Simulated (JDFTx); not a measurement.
# TaCuN2: single point with PBEsol

TaCuN2:

```
Ta Cu N
1.0
     1.56800    0.90529    5.81267
    -1.56800    0.90529    5.81267
     0.00000   -1.81057    5.81267
Ta Cu N
1 1 2
Direct
  0.50000 0.50000 0.50000
  0.00000 0.00000 0.00000
  0.88100 0.88100 0.88100
  0.11900 0.11900 0.11900
```

| Item | Value |
| --- | --- |
| Program | JDFTx 1.7.0 (patched build) |
| Task | single point |
| Functional | PBEsol |
| Potentials or basis | PseudoDojo-SR-PBEsol-0.4.1-standard with smoothed tails |
| Cutoff | 1252 eV |
| Density cutoff | 10014 eV |
| k mesh | 10 × 10 × 10 |
| Occupations | fermi-dirac, width 0.05 eV |
| Spin | no spin polarisation |

```
Pressure               : 16.6 GPa
Largest force          : 6.323 eV/Å
Band gap on the k mesh : 0.95 eV, indirect (least direct gap 1.40 eV)
Loewdin charges        : Ta +1.26; Cu +0.54; N -0.81 e
```

Forces on the atoms (eV/Å):
```
Ta   0.000  0.000  0.000
Cu   0.000  0.000  0.000
N    0.000  0.000  6.323
N    0.000  0.000 -6.323
```

Stress tensor (GPa, compression positive):
```
24.02  0.00  0.00
 0.00 24.02  0.00
 0.00  0.00  1.81
```

Levels at points of the mesh, in eV from the valence-band top:
| k point | band 18 | band 19 | band 20 | band 21 | band 22 | band 23 | band 24 | band 25 |
| --- | --- | --- | --- | --- | --- | --- | --- | --- |
| (0.00, 0.00, 0.00) | -1.61 | -1.61 | -0.47 | -0.47 | 1.37 | 1.67 | 1.67 | 4.47 |
| (0.00, 0.00, 0.50) | -1.30 | -1.10 | -1.06 | -0.34 | 1.07 | 3.19 | 3.46 | 3.99 |
| (0.00, 0.50, 0.50) | -1.82 | -1.56 | -1.30 | -0.86 | 2.20 | 2.62 | 2.89 | 3.48 |
| (0.50, 0.50, 0.50) | -1.80 | -1.80 | 0.00 | 0.00 | 1.63 | 1.63 | 2.64 | 4.09 |

It took 49 min on 1 thread of Arm Neoverse V1, with other jobs on the host, peak memory 0.99 GiB.

Caveat: so large a pressure means that the cell lies far from this level's equilibrium, or that cutoff or potentials fall short; spin-orbit coupling is left out, which moves the levels of the heavy elements; forces of over 1 eV/Å show positions far from the minimum, so gaps and moduli don't describe the material at rest. A k mesh can miss the band edges.
